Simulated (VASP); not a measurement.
# HCl (P1) in VASP: single point with PBE0+D2

Aim: the single point of HCl with PBE0+D2.

Program: VASP 6.6.1. These are calculated values, not measurements. Logs are shortened: lines on timing, memory, paths and dates and some standing lists are left out, and cuts for length are marked.

**1. The structure**

The typed cell holds 4 atoms: a = 4.183 Å, b = 4.183 Å, c = 7.205 Å, α = 76.40°, β = 76.40°, γ = 61.08°.

The cell comes from a database or a generator and needn't be the stable form of this composition.

**2. Single point, PBE0+D2**

POSCAR reads:

```
HCl
4.1827
   -0.508133263203      0.687159251201      0.519258851938
    0.508133263203      0.687159251201      0.519258851938
    0.000000000000      1.374318502403     -1.038517703875
H Cl
2 2
Direct
    0.3479503500      0.3055470600      0.6413801500
    0.8385736500      0.8809769400      0.1720958500
    0.4914412300      0.4898221600      0.5075816600
    0.9900347700      0.9916538400      0.0109423400
```

INCAR.step1 reads:

```
SYSTEM = HCl
PREC = Accurate
ENCUT = 520
EDIFF = 1E-5
ISMEAR = -1
SIGMA = 0.2
LREAL = .False.
LASPH = .True.
NELM = 80
ALGO = Normal
ISIF = 2
LWAVE = .True.
LCHARG = .False.
AMIX = 0.8
GGA = PE
```

INCAR.step2 reads:

```
SYSTEM = HCl
PREC = Accurate
ENCUT = 520
EDIFF = 1E-7
ISMEAR = -1
SIGMA = 0.2
LREAL = .False.
LASPH = .True.
NELM = 80
ALGO = Normal
ISIF = 2
LWAVE = .False.
LCHARG = .False.
GGA = PE
LHFCALC = .True.
AEXX = 0.25
PRECFOCK = Fast
HFRCUT = -1
IVDW = 1
AMIX = 0.8
ISTART = 1
```

KPOINTS reads:

```
regular mesh
0
Gamma
  5 5 3
  0 0 0
```

Potentials or basis: VASP PAW PBE potentials, release 64 (H, Cl).

Command:

```sh
$ cat potpaw_PBE.64/H/POTCAR potpaw_PBE.64/Cl/POTCAR > POTCAR
$ cp INCAR.step1 INCAR
$ mpirun -np 1 vasp_std > vasp.out
$ cp INCAR.step2 INCAR
$ mpirun -np 1 vasp_std > vasp.out
```

OUTCAR:

```text
SYSTEM = HCl
   PREC = Accurate
   ENCUT = 520
   EDIFF = 1E-7
   ISMEAR = -1
   LREAL = .False.
   LASPH = .True.
   NELM = 80
   ISIF = 2
   GGA = PE
   LHFCALC = .True.
   AEXX = 0.25
   PRECFOCK = Fast
   IVDW = 1
   AMIX = 0.8
   ISTART = 1
  IVDW =   1

 ion  position               nearest neighbor table
   1  0.348  0.306  0.641-   3 1.31
   2  0.839  0.881  0.172-   4 1.28
   3  0.491  0.490  0.508-   1 1.31
   4  0.990  0.992  0.011-   2 1.28

  LATTYP: Found a base centered monoclinic cell.
 ALAT       =     7.2050214173
 B/A-ratio  =     0.5899688223
 C/A-ratio  =     1.0000000000
 COS(beta)  =    -0.2730564541

  Lattice vectors:

 A1 = (   2.1253690000,  -2.8741810000,  -2.1719040000)
 A2 = (  -2.1253690000,  -2.8741810000,  -2.1719040000)
 A3 = (   0.0000000000,   5.7483620000,  -4.3438080000)

Analysis of symmetry for initial positions (statically):
=====================================================================
 Subroutine PRICEL returns:
 Original cell was already a primitive cell.

 Routine SETGRP: Setting up the symmetry group for a
 base centered monoclinic supercell.

 Subroutine GETGRP returns: Found  1 space group operations
 (whereof  1 operations were pure point group operations)
 out of a pool of  4 trial point group operations.

The static configuration has the point symmetry C_1 .

Analysis of symmetry for dynamics (positions and initial velocities):
=====================================================================
 Subroutine PRICEL returns:
 Original cell was already a primitive cell.

 Routine SETGRP: Setting up the symmetry group for a
 base centered monoclinic supercell.

 Subroutine GETGRP returns: Found  1 space group operations
 (whereof  1 operations were pure point group operations)
 out of a pool of  4 trial point group operations.

The dynamic configuration has the point symmetry C_1 .

 Subroutine INISYM returns: Found  1 space group operations
 (whereof  1 operations are pure point group operations),
 and found     1 'primitive' translations

----------------------------------------------------------------------------------------

                                     Primitive cell

  volume of cell :     106.1400

  direct lattice vectors                    reciprocal lattice vectors
    -2.125369000  2.874181000  2.171904000    -0.235253267  0.086981300  0.115106377
     2.125369000  2.874181000  2.171904000     0.235253267  0.086981300  0.115106377
     0.000000000  5.748362000 -4.343808000     0.000000000  0.086981300 -0.115106377

  length of vectors
     4.182735563  4.182735563  7.205021417     0.275969788  0.275969788  0.144274823

  position of ions in fractional coordinates (direct lattice)
     0.347950350  0.305547060  0.641380150
     0.838573650  0.880976940  0.172095850
     0.491441230  0.489822160  0.507581660
     0.990034770  0.991653840  0.010942340

  ion indices of the primitive-cell ions
   primitive index   ion index
                 1           1
                 2           2
                 3           3
                 4           4

----------------------------------------------------------------------------------------

 KPOINTS: regular mesh

Automatic generation of k-mesh.
 Grid dimensions read from file:
 generate k-points for:    5    5    3

 Generating k-lattice:

  Cartesian coordinates                     Fractional coordinates (reciprocal lattice)
    -0.047050653  0.017396260  0.023021275     0.200000000  0.000000000  0.000000000
     0.047050653  0.017396260  0.023021275     0.000000000  0.200000000  0.000000000
     0.000000000  0.028993767 -0.038368792     0.000000000  0.000000000  0.333333333

  Length of vectors
     0.055193958  0.055193958  0.048091608

  Shift w.r.t. Gamma in fractional coordinates (k-lattice)
     0.000000000  0.000000000  0.000000000

 Subroutine IBZKPT returns following result:
 ===========================================

 Found     38 irreducible k-points:

 Following reciprocal coordinates:
            Coordinates               Weight
  0.000000  0.000000  0.000000      1.000000
  0.200000 -0.000000  0.000000      2.000000
  0.000000 -0.200000  0.000000      2.000000
  0.400000  0.000000  0.000000      2.000000
 -0.000000 -0.400000  0.000000      2.000000
  0.200000  0.200000  0.000000      2.000000
[... 16 lines left out ...]
  0.200000  0.200000  0.333333      2.000000
  0.400000  0.200000  0.333333      2.000000
 [... further k-points ...]
   k-points           NKPTS =     38   k-points in BZ     NKDIM =     75   number of bands    NBANDS=     12
   number of dos      NEDOS =    301   number of ions     NIONS =      4
   total plane-waves  NPLWV =  55296
   dimension x,y,z NGX =    32 NGY =   32 NGZ =   54
   dimension x,y,z NGXF=    64 NGYF=   64 NGZF=  108
   ions per type =               2   2
   NGX,Y,Z   is equivalent  to a cutoff of  12.72, 12.72, 12.46 a.u.
   NGXF,Y,Z  is equivalent  to a cutoff of  25.44, 25.44, 24.92 a.u.
 SYSTEM =  HCl
   PREC   = accura    normal or accurate (medium, high low for compatibility)
   ISTART =      1    job   : 0-new  1-cont  2-samecut
   ICHARG =      0    charge: 1-file 2-atom 10-const
   ISPIN  =      1    spin polarized calculation?
   LNONCOLLINEAR =      F non collinear calculations
   LSORBIT =      F    spin-orbit coupling
   LASPH  =      T    aspherical Exc in radial PAW
   ENCUT  =  520.0 eV  38.22 Ry    6.18 a.u.   7.78  7.78 13.40*2*pi/ulx,y,z
   NELM   =     80;   NELMIN=  2; NELMDL=  0     # of ELM steps
   EDIFF  = 0.1E-06   stopping-criterion for ELM
   LREAL  =      F    real-space projection
   EDIFFG = 0.1E-05   stopping-criterion for IOM
   NSW    =      0    number of steps for IOM
   IBRION =     -1    ionic relax: 0-MD 1-quasi-New 2-CG
   NFREE  =      0    steps in history (QN), initial steepest desc. (CG)
   ISIF   =      2    stress and relaxation
   ISYM   =      3    0-nonsym 1-usesym 2-fastsym
   POTIM  = 0.5000    time-step for ionic-motion
   TEBEG  =    0.0;   TEEND  =   0.0 temperature during run
   PSTRESS=    0.0 pullay stress
   NELECT =      16.0000    total number of electrons
   NUPDOWN=      -1.0000    fix difference up-down
   EMIN   =  10.00;   EMAX   =-10.00  energy-range for DOS
   EFERMI =   0.00;   METHOD = LEGACY
   ISMEAR =    -1;   SIGMA  =   0.20  broadening in eV -4-tet -1-fermi 0-gaus
   EFERMI_NEDOS =   21; number of points for ismear=-14 and -15
   IALGO  =     38    algorithm
   IMIX   =      1    mixing-type and parameters
     AMIX     =   0.80;   BMIX     =  1.00
     AMIX_MAG =   3.20;   BMIX_MAG =  1.00
  volume/ion in A,a.u.               =      26.53       179.07
  Fermi-wavevector in a.u.,A,eV,Ry     =   0.871275  1.646471 10.328451  0.759120
  Thomas-Fermi vector in A             =   1.990359
   LORBIT       =      0    0 simple, 1 ext, 2 COOP (PROOUT), +10 PAW based schemes
   GGA     = PE    functional components
   LHFCALC =     T    Hartree Fock is set to
   PRECFOCK=fast      Normal, Fast or Accurate (Low or Medium for compatibility)
   ENCUT4O =  -1.0   cutoff for four orbital integrals eV
   NKREDX  =     1    reduce k-point grid by
   NKREDY  =     1    reduce k-point grid by
   NKREDZ  =     1    reduce k-point grid by
   AEXX    =    0.2500 exact exchange contribution
   HFSCREEN=    0.0000 screening length (either q_TF or 0.3 A-1)
   HFSCREENC=   0.0000 screening length for correlation (either q_TF or 0.3 A-1)
   ENCUTFOCK=  -1.0 apply spherical cutoff to Coloumb kernel
   IVDW    =     1    specifies the selected vdW correction
   LEPSILON=     F    determine dielectric tensor
   LRPA    =     F    only Hartree local field effects (RPA)
 non-spin polarized calculation
  energy-cutoff  :      520.00
  volume of cell :      106.14
 maximum number of plane-waves:      2870
  NGX = 18; NGY = 18; NGZ = 32

 number of electron      15.9999998 magnetization

 Free energy of the ion-electron system (eV)
  ---------------------------------------------------
  ext. energy  EPLUGINS =         0.00000000
  ---------------------------------------------------
  free energy    TOTEN  =       -16.09584480 eV

  energy without entropy =      -16.09584477  energy(sigma->0) =      -16.09584478

 E-fermi :  -1.3224     XC(G=0):  -4.7429

 val. band max:       -5.2811553244   @ k =   0.0000   0.0000   0.0000
 cond. band min:       1.9821549790   @ k =   0.0000   0.0000   0.0000
 fundamental gap:      7.2633103034
 Fermi energy:        -1.3224161389

 k-point     1 :       0.0000    0.0000    0.0000
  band No.  band energies     occupation
      1     -20.2195      2.00000
      2     -19.9885      2.00000
      3      -9.8803      2.00000
      4      -9.1421      2.00000
      5      -5.8388      2.00000
      6      -5.5646      2.00000
      7      -5.3031      2.00000
      8      -5.2812      2.00000
      9       1.9822      0.00000
     10       5.2482      0.00000
     11       5.8858      0.00000
     12       6.1543      0.00000

 k-point     2 :       0.2000   -0.0000    0.0000
  band No.  band energies     occupation
      1     -20.1797      2.00000
      2     -19.9721      2.00000
      3      -9.8116      2.00000
      4      -9.2271      2.00000
      5      -5.9333      2.00000
      6      -5.7631      2.00000
      7      -5.5773      2.00000
      8      -5.3572      2.00000
      9       2.5555      0.00000
     10       5.3848      0.00000
     11       5.8184      0.00000
     12       6.3236      0.00000

 k-point     3 :       0.0000   -0.2000    0.0000
  band No.  band energies     occupation
      1     -20.1786      2.00000
      2     -19.9726      2.00000
      3      -9.8161      2.00000
      4      -9.2318      2.00000
      5      -5.9458      2.00000
      6      -5.7232      2.00000
      7      -5.5879      2.00000
      8      -5.3671      2.00000
      9       2.5731      0.00000
     10       5.3492      0.00000
     11       5.8995      0.00000
     12       6.3342      0.00000
[... 286 lines left out ...]
 k-point    23 :       0.2000    0.2000    0.3333
  band No.  band energies     occupation
      1     -20.1669      2.00000
      2     -19.9743      2.00000
      3      -9.8734      2.00000
      4      -9.2332      2.00000
      5      -5.9421      2.00000
      6      -5.6436      2.00000
      7      -5.6239      2.00000
      8      -5.3770      2.00000
      9       2.5746      0.00000
     10       5.2269      0.00000
     11       5.6755      0.00000
     12       6.7028      0.00000

 k-point    24 :       0.4000    0.2000    0.3333
  band No.  band energies     occupation
      1     -20.1179      2.00000
      2     -19.9452      2.00000
      3      -9.8093      2.00000
      4      -9.3602      2.00000
      5      -6.1203      2.00000
      6      -5.9355      2.00000
      7      -5.7813      2.00000
      8      -5.4573      2.00000
      9       3.1110      0.00000
     10       4.8505      0.00000
     11       6.1455      0.00000
     12       6.7466      0.00000

 [... further k-points ...]

------------------------ aborting loop because EDIFF is reached ----------------------------------------

  DFT-D2 method for vdW energy calculation

  Number of pair interactions contributing to vdW energy:   49489

  Edisp (eV):   -0.12359

  FORCE on cell =-STRESS in cart. coord.  units (eV):
  Direction    XX          YY          ZZ          XY          YZ          ZX
  --------------------------------------------------------------------------------------
  -------------------------------------------------------------------------------------
  Total      -0.19885    -0.40911    -1.55718    -0.01599    -0.11529    -0.06274
  in kB      -3.00170    -6.17555   -23.50553    -0.24131    -1.74024    -0.94704
  external pressure =      -10.89 kB  Pullay stress =        0.00 kB

 VOLUME and BASIS-vectors are now :
 -----------------------------------------------------------------------------
  energy-cutoff  :      520.00
  volume of cell :      106.14
      direct lattice vectors                 reciprocal lattice vectors
    -2.125369000  2.874181000  2.171904000    -0.235253267  0.086981300  0.115106377
     2.125369000  2.874181000  2.171904000     0.235253267  0.086981300  0.115106377
     0.000000000  5.748362000 -4.343808000     0.000000000  0.086981300 -0.115106377

 POSITION                                       TOTAL-FORCE (eV/Angst)
 -----------------------------------------------------------------------------------
     -0.09012      5.56516     -1.36670         0.059011      0.134440      0.894322
      0.09012      5.93157      2.98715        -0.008623     -0.040428      0.290535
     -0.00344      5.73809     -0.07363        -0.059865     -0.132429     -0.909661
      0.00344      5.75863      4.25651         0.009477      0.038417     -0.275197
 -----------------------------------------------------------------------------------
    total drift:                                0.000152     -0.000286      0.000555

  FREE ENERGIE OF THE ION-ELECTRON SYSTEM (eV)
  ---------------------------------------------------
  free  energy   TOTEN  =       -16.2194298571 eV

  energy  without entropy=      -16.2194298292  energy(sigma->0) =      -16.21942984
```

It took 14 min on 1 thread of Intel Xeon Platinum 8259CL at 2.50GHz (Skylake/Cascade Lake), shared host; peak memory 0.26 GiB.

What came out:

```
Free energy                : -16.2194 eV
Pressure                   : -1.1 GPa
Largest force              : 0.921 eV/Å
Band gap on the k mesh     : 7.26 eV, direct
Dispersion energy per atom : -0.031 eV
```

Forces in eV/Å, atoms in the order of the input:
```
H    0.059  0.134  0.894
H   -0.009 -0.040  0.291
Cl  -0.060 -0.132 -0.910
Cl   0.009  0.038 -0.275
```

Levels at points of the mesh, in eV from the valence-band top:
```tsv
k point	band 4	band 5	band 6	band 7	band 8	band 9	band 10	band 11	band 12
(0.00, 0.00, 0.00)	-3.86	-0.56	-0.28	-0.02	0.00	7.26	10.53	11.17	11.44
```

Caveat: the PAW data sets were made with another functional, which shifts forces and pressure a little.
